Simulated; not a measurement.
What is wrong with this input? (BN)

The input below was meant for crystalline BN, with PBE, plane waves and PAW.

```yaml
crystal:
  lattice:
    - [0.0, 3.49531583, 2.16609124]
    - [1.2516321, 0.0, 2.16609124]
    - [1.2516321, 3.49531583, 0.0]
  atoms:
    - { symbol: B, position: [4.865e-05, 4.865e-05, 0.99995135] }
    - { symbol: "N", position: [0.66665134, 0.66665134, 0.33334866] }
basis:
  ecutwfc: 420
kpoints:
  mp_grid: { grid: [12, 12, 12] }
hamiltonian:
  xc: pbe
scf:
  occupations: { method: gaussian, width: 0.02 }
  max_iter: 2
  convergence: { accept_max_iter: true }
  initial_density: { chi_scale: 0, normalization: atom }
output:
  forces: true
  stress: true
  eigenvalues: true
```

Command:

```bash
dft run input.yaml --threads 1 --pin off --max-ram 2560MiB --backend cpu --events-out ev --progress --plain --runs-dir out
```

From the log (HF is the Harris–Foulkes energy, dr2 the density residual in eV):

```text
Warning: output.stress: scf.convergence.accept_max_iter lets an SCF close with its threshold on dr2 unmet. What such a close leaves in the stress no threshold then bounds, and a free energy that looks settled does not show it. To mend it, remove scf.convergence.accept_max_iter
Pseudopotential: B, paw, valence charge 3, recommended cutoff 420 eV (normal)
Pseudopotential: N, paw, valence charge 5, recommended cutoff 420 eV (normal)
Crystal: 2 atoms, lattice volume = 18.953 Å³
Basis set: ecut = 420 eV, 365 PW (Γ), exchange–correlation on 60×36×50 points (8 copies of the dense FFT grid, shifted against one another)
Bands: 8, of which v1, the nominal top of the filled ones, is band 4 counted from 1 (3 counted from 0)
Symmetry: 4 space group operations
Space group: Fmm2 (ITA 42), of the structure as read, at distance tolerance 2.7e-5 Å
k-points: 280 of 1728 (time reversal used)
Initial density: superposition of atomic densities
SCF iter   1: HF=-544.175339 eV  Δρ=1.63e-1  dr2=5.05e0
SCF iter   2: F=-542.186283 eV  HF=-542.589159 eV  Δρ=7.67e-2  dr2=6.00e-1
stopped at the declared iteration budget: scf.max_iter = 2 spent with dr2 = 6.0e-1 eV against the standard gate 1.0e-7 eV (scf.convergence.accept_max_iter; the run is reported unconverged — every observable carries the unconverged density's error)
SCF 1 stopped at its iteration budget after 2 iterations (unconverged): F = -542.186283 eV  dr2 = 6.00e-1
SCF stopped at the declared iteration budget after 2 iterations (unconverged)
Free energy (F): -542.186283 eV
E sigma→0 (E₀):  -542.186283 eV
Fermi energy:    6.225772 eV
--- Forces (eV/Å), atoms counted from 1 ---
  atom   1  B     -0.00000000     0.00000000     0.00927809
  atom   2  N      0.00000000    -0.00000000    -0.00805552
--- Stress (GPa, compression-positive) ---
        3.294408       0.000000       0.000000
        0.000000       1.400979      -0.000000
        0.000000      -0.000000       3.418547
  P = ⅓ Tr σ = 2.7046 GPa (27.046 kbar)
```

Task: Why did this happen?

Result: The fault is an unconverged density accepted at the iteration limit. The numbers come from a density that isn't self-consistent. The cure is a higher limit and no acceptance.

Fix (which also takes the starting density of the reference run):

```diff
 scf:
-  max_iter: 2
-  convergence: { accept_max_iter: true }
-  initial_density: { chi_scale: 0, normalization: atom }
```

Result of the mended run: a gap on the mesh of 3.85 eV, a largest force of 0.010 eV/Å.

Time of the mended run: 7.4 s on 1 thread of Arm Neoverse V1 (shared host), peak memory 0.34 GiB.

This form isn't the usual stable structure of the compound.